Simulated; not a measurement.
## Deforming NbC

```xyz
2
Lattice="0.0000 2.2000 2.2000 2.2000 0.0000 2.2000 2.2000 2.2000 0.0000" Properties=species:S:1:pos:R:3 pbc="T T T"
Nb    0.0000    0.0000    0.0000
C     2.2000    2.2000    2.2000
```

Atoms are numbered in the order listed.

Conventional cell: a = 4.400 Å, b = 4.400 Å, c = 4.400 Å, α = 90.00°, β = 90.00°, γ = 90.00°. Nb (atom 1) is surrounded by 6 C at 2.20 Å. C (atom 2) has 6 Nb at 2.20 Å as nearest neighbours.

The cell comes from COD entry 1011323, which wasn't checked; take it as a given geometry. It is an old determination, and later ones may differ.

Spin polarisation is left out, and whether a magnetic state lies lower isn't shown here.

These are results of DFT, PBE, all-electron LAPW, scalar-relativistic, not measurements.

The runs use a Γ-centred 14×14×14 k mesh, Fermi–Dirac smearing of 0.05 eV, basis error target 1 meV/atom, no spin polarisation.

The unchanged cell is at 19.44 GPa, so energy changes include a term −P ΔV where the volume moves.

In a metal, stresses and small energies carry noise from the k mesh.

x, y and z are the Cartesian axes of the cell as listed; fractional coordinates follow a strain, and an engineering shear is twice the off-diagonal strain component.

(1) One change gave: energy change under 1 meV/atom; stress change (xx, yy, zz, yz, xz, xy) 0.04, 0.04, -0.04, 0.00, 0.00, 1.79 GPa, compression positive. Which change was it?
A. atom 1 (Nb) moved by (0.0000, 0.0000, 0.1200) Å
B. x and y strained by -1.5 %, z held
C. xy engineering shear strain of -1 %

Answers

(1) C. For x and y strained by -1.5 %, z held: energy change +54 meV/atom; stress change (xx, yy, zz, yz, xz, xy) 16.17, 16.17, 4.70, 0.00, 0.00, 0.00 GPa, compression positive. For atom 1 (Nb) moved by (0.0000, 0.0000, 0.1200) Å: energy change +47 meV/atom; stress change (xx, yy, zz, yz, xz, xy) -0.29, -0.29, 6.98, 0.00, 0.00, 0.00 GPa, compression positive; change of the force on Nb1 (0.000, 0.000, -1.581) eV/Å.

Time and hardware: 4 timed runs behind this (inputs of 2 atoms) took 24 to 72 s of wall time each, on one thread (processor not recorded). The program was a development build.
